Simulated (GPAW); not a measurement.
The system is Ta2O5.

```
Ta O
1.0
     3.67700    0.00000    0.00000
     0.00000    3.89700    0.00000
     0.00000    0.00000    6.21700
Ta O
2 5
Direct
  0.00000 0.00000 0.00000
  0.50000 0.00000 0.50000
  0.00000 0.50000 0.00000
  0.50000 0.00000 0.00000
  0.50000 0.50000 0.50000
  0.00000 0.00000 0.68100
  0.00000 0.00000 0.31900
```

Base run:

| Item | Value |
| --- | --- |
| Program | GPAW 26.7.0 |
| Functional | PBEsol |
| Potentials or basis | PAW data sets generated in the run's folder for this functional |
| Cutoff | 800 eV |
| Basis | pw |
| k mesh | 7 × 7 × 5 |
| Occupations | fermi-dirac, width 0.05 eV |
| Spin | no spin polarisation |

Its results: band gap on the k mesh 0.29 eV, indirect (least direct gap 0.47 eV); pressure 3.3 GPa; largest force 0.833 eV/Å.

Task: The run is repeated on the same cell with these changes: k mesh from 7 × 7 × 5 to 5 × 5 × 3. What comes out?

Result: Band gap on the k mesh 0.41 eV, indirect (least direct gap 0.58 eV); pressure 3.3 GPa; largest force 0.840 eV/Å.

Caveats: spin-orbit coupling is left out, which moves the levels of the heavy elements; an odd mesh through Γ misses points on the zone boundary, where band edges often lie (some runs); the mesh misses the band edges, which the band path finds closer together (some runs).

Not every run made on this cell is shown here.

Wall-clock times with 7 atoms in the input: PBEsol single point, 7.5 min; PBEsol band structure, 10 min. They ran on one thread of Arm Neoverse N1. The times give a sense of scale, and aren't a controlled comparison. The hosts were shared with other jobs.
